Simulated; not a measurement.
**Deforming BAs**

```
CELL_PARAMETERS angstrom
0.00000 2.38850 2.38850
2.38850 0.00000 2.38850
2.38850 2.38850 0.00000
ATOMIC_POSITIONS crystal
B 0.00000 0.00000 0.00000
As 0.75000 0.75000 0.75000
```

Atoms are numbered in the order listed.

The cell is COD entry 9008833, as deposited and not checked against the literature; nothing was relaxed.

The calculation used DFT, PBE, all-electron PAW with datasets made for the crystal, scalar-relativistic.

Numerical set-up: a Γ-centred 15×15×15 k mesh, Fermi–Dirac smearing of 0.03 eV, cutoff 260 eV (chosen by the program for this cell), no spin polarisation.

The unchanged cell is at 2.73 GPa.

Semilocal functionals give too small gaps.

x, y and z are the Cartesian axes of the cell as listed; fractional coordinates follow a strain, and an engineering shear is twice the off-diagonal strain component.

Vzz stands for the principal value of largest size of the field-gradient tensor, whatever its axis.

(1) One change gave: energy change +2 meV/atom; stress change (xx, yy, zz, yz, xz, xy) 0.06, 0.06, 0.06, 1.73, 1.73, 1.73 GPa, compression positive; change of the force on As2 (-0.079, -0.079, -0.079) eV/Å; Vzz in 10²¹ V/m²: B1 0 → -0.11 (η = 0.00), As2 0 → -1.22 (η = 0.00); gap on the k mesh 1.19 → 1.17 eV. Which change was it?
A. equal xy, yz and zx engineering shear strains of -2 %
B. equal xy, yz and zx engineering shear strains of +2 %
C. equal xy, yz and zx engineering shear strains of -1 %
D. equal xy, yz and zx engineering shear strains of +3 %
E. equal xy, yz and zx engineering shear strains of +1 %
F. equal xy, yz and zx engineering shear strains of -3 %

## Answers

(1) C. For equal xy, yz and zx engineering shear strains of -3 %: energy change +21 meV/atom; stress change (xx, yy, zz, yz, xz, xy) 0.54, 0.54, 0.54, 5.37, 5.37, 5.37 GPa, compression positive; change of the force on As2 (-0.273, -0.273, -0.273) eV/Å; Vzz in 10²¹ V/m²: B1 0 → -0.32 (η = 0.00), As2 0 → -3.76 (η = 0.00); gap on the k mesh 1.19 → 1.11 eV. For equal xy, yz and zx engineering shear strains of +2 %: energy change +8 meV/atom; stress change (xx, yy, zz, yz, xz, xy) 0.23, 0.23, 0.23, -3.29, -3.29, -3.29 GPa, compression positive; change of the force on As2 (0.125, 0.125, 0.125) eV/Å; Vzz in 10²¹ V/m²: B1 0 → 0.22 (η = 0.00), As2 0 → 2.33 (η = 0.00); gap on the k mesh 1.19 → 1.14 eV. For equal xy, yz and zx engineering shear strains of -2 %: energy change +9 meV/atom; stress change (xx, yy, zz, yz, xz, xy) 0.24, 0.24, 0.24, 3.52, 3.52, 3.52 GPa, compression positive; change of the force on As2 (-0.169, -0.169, -0.169) eV/Å; Vzz in 10²¹ V/m²: B1 0 → -0.21 (η = 0.00), As2 0 → -2.47 (η = 0.00); gap on the k mesh 1.19 → 1.14 eV. For equal xy, yz and zx engineering shear strains of +1 %: energy change +2 meV/atom; stress change (xx, yy, zz, yz, xz, xy) 0.06, 0.06, 0.06, -1.67, -1.67, -1.67 GPa, compression positive; change of the force on As2 (0.068, 0.068, 0.068) eV/Å; Vzz in 10²¹ V/m²: B1 0 → 0.11 (η = 0.00), As2 0 → 1.18 (η = 0.00); gap on the k mesh 1.19 → 1.17 eV. For equal xy, yz and zx engineering shear strains of +3 %: energy change +19 meV/atom; stress change (xx, yy, zz, yz, xz, xy) 0.50, 0.50, 0.50, -4.86, -4.86, -4.86 GPa, compression positive; change of the force on As2 (0.174, 0.174, 0.174) eV/Å; Vzz in 10²¹ V/m²: B1 0 → 0.32 (η = 0.00), As2 0 → 3.44 (η = 0.00); gap on the k mesh 1.19 → 1.10 eV.

Cost: 7 timed runs behind this (inputs of 2 atoms) needed 15 to 18 s of wall time each (median 16 s), on one thread of Intel Xeon Platinum 8488C (Sapphire Rapids). Launch command: `dft run input.yaml --threads 1 --pin off --max-ram 3072MiB --backend cpu --events-out ev --progress --plain --runs-dir out`. The hosts were shared, so the times are rough. The program was a development build.
